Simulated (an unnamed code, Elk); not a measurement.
## How settings move the results for TePb

```
Te Pb
1.0
     0.00000    3.22700    3.22700
     3.22700    0.00000    3.22700
     3.22700    3.22700    0.00000
Te Pb
1 1
Direct
  0.50000 0.50000 0.50000
  0.00000 0.00000 0.00000
```

Atoms are numbered in the order listed.

The conventional cell has a = 6.454 Å, b = 6.454 Å, c = 6.454 Å, α = 90.00°, β = 90.00°, γ = 90.00°. Te (atom 1) has 6 Pb at 3.23 Å as nearest neighbours. Pb (atom 2) is surrounded by 6 Te at 3.23 Å.

The cell is COD entry 9008696, as deposited and not checked against the literature; nothing was relaxed.

Spin–orbit coupling is left out, though it moves levels of the heavy atoms by tenths of an eV or more.

Sphere radii of the base run: Te 2.60, Pb 2.80 bohr.

Method: DFT, PBE, all-electron APW+lo, Dirac cores, scalar-relativistic bands in Elk 11.2.3 with local patches.

Settings: a Γ-centred 8×8×8 k mesh, Fermi–Dirac smearing of 0.0272 eV, R·Kmax = 8 on the mean sphere radius, lmax = 10, no spin polarisation; the unnamed code's LAPW agrees with Elk's plain run of this crystal within 0.15 eV in the gap (where the two part, Elk's levels and gaps are left out). One setting is then changed at a time.

```csv
relativity and nucleus,free energy less the base's (meV/atom),charge in the sphere of Te1 (e),loops,basis size at Γ
as above (base),0.0,49.975,17,211
speed of light scaled by 2,16862464,49.890,17,211
speed of light scaled by 5,20824047,49.867,17,211
speed of light scaled by 1.5,12939484,49.912,17,211
```

Wall time of the runs with 2 atoms in the input: unnamed code, 31 s. They ran on one thread of Arm Neoverse N1 or Intel Xeon Platinum 8259CL (Skylake/Cascade Lake), where recorded. The times give a sense of scale. Some hosts were shared, so the times are rough. The unnamed code was a development build.
